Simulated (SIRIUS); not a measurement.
K2S under changes of volume

One of the cells (34.638 Å³/atom); the others are scaled copies at fixed shape and fractional positions:

```
K S
1.0
     0.00000    3.73149    3.73149
     3.73149    0.00000    3.73149
     3.73149    3.73149    0.00000
K S
2 1
Direct
  0.25000 0.25000 0.25000
  0.75000 0.75000 0.75000
  0.00000 0.00000 0.00000
```

The cell is a database's computed one.

- Program: SIRIUS 7.12.0
- Functional: PBE
- Potentials or basis: all-electron FP-LAPW
- Cutoff: 158 eV
- Basis: apw+lo standard
- k mesh: 6 × 6 × 6
- Occupations: fermi-dirac, width 0.05 eV
- Spin: no spin polarisation

| volume (Å³/atom) | energy over the lowest point (meV/atom) | gap on the mesh (eV) |
| --- | --- | --- |
| 31.921 | 14.00 | 2.53 |
| 32.601 | 7.62 | 2.48 |
| 33.280 | 3.25 | 2.43 |
| 34.638 | 0.00 | 2.33 |
| 35.317 | ? | ? |
| 35.997 | 2.95 | 2.23 |

Problem. What does the run at 35.317 Å³/atom give?

Solution. Energy over the lowest point 0.72 meV/atom; gap on the mesh 2.28 eV.

Worked out: A Birch-Murnaghan fit of order 3 (a polynomial in V^(-2/3)) to the other rows has its minimum at 34.63 Å³/atom with B0 = V·E''(V) = 18.7 GPa and B' = 3.6. It gives 0.76 meV/atom at 35.317 Å³/atom, against the run's 0.72. A straight line through the other rows of the gap, of slope -2.5 eV per unit of ln V, gives 2.28 eV, against the run's 2.28.

Energies are extrapolated to zero smearing.

A mesh can miss the band edges.

Cost: 6 timed runs behind this (PBE equation of state; inputs of 3 atoms) took 57 to 67 s of wall time each (median 62 s), on one thread of Arm Neoverse V2. The hosts were shared with other jobs, which can slow a run.
